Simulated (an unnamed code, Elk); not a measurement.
# Do Elk and the unnamed code agree on LuSb (Fm-3m)?

```
CELL_PARAMETERS angstrom
0.00000 3.03933 3.03933
3.03933 0.00000 3.03933
3.03933 3.03933 0.00000
ATOMIC_POSITIONS crystal
Lu 0.00000 0.00000 0.00000
Sb 0.50000 0.50000 0.50000
```

Cell and positions are as listed in the database, not relaxed. Both programs use LDA, scalar-relativistic bands, a 8×8×8 mesh for the density and a 12×12×12 mesh for the levels. Elk 11.2.3 with local patches: APW+lo, RKmax 7.5, extra and conduction local orbitals on the fine mesh. The unnamed code: LAPW with a basis error target of 1 meV/atom.

Question: How do the interband spectra along x compare, as means of ε₂ over windows of 3 eV (independent particles; Gaussian lines of σ = 0.15 eV in the unnamed code, Lorentzian lines of half width 0.14 eV in Elk)?

Answer: 

| window (eV) | Elk | unnamed code | unnamed code/Elk |
| --- | --- | --- | --- |
| 3 to 6 | 10.82 | 11.18 | 1.03 |
| 6 to 9 | 3.83 | 3.82 | 1.00 |
| 9 to 12 | 1.12 | 1.07 | 0.95 |
| 12 to 15 | 0.63 | 0.61 | 0.96 |
| 15 to 18 | 0.19 | 0.17 | 0.87 |
| 18 to 21 | 0.11 | 0.10 | – |
| 21 to 24 | 0.09 | 0.07 | – |

Lorentzian tails move some weight between windows, most of all next to a gap or a strong peak.

Known limits: these sums move with the mesh, by several per cent and more for small sheets; Fermi surface not resolved by the mesh.

Wall times with 2 atoms in the input: LDA band structure in the unnamed code, 2.2 min, on one thread of Arm Neoverse V1. The hosts were shared, so the times are rough. The unnamed code was a development build.
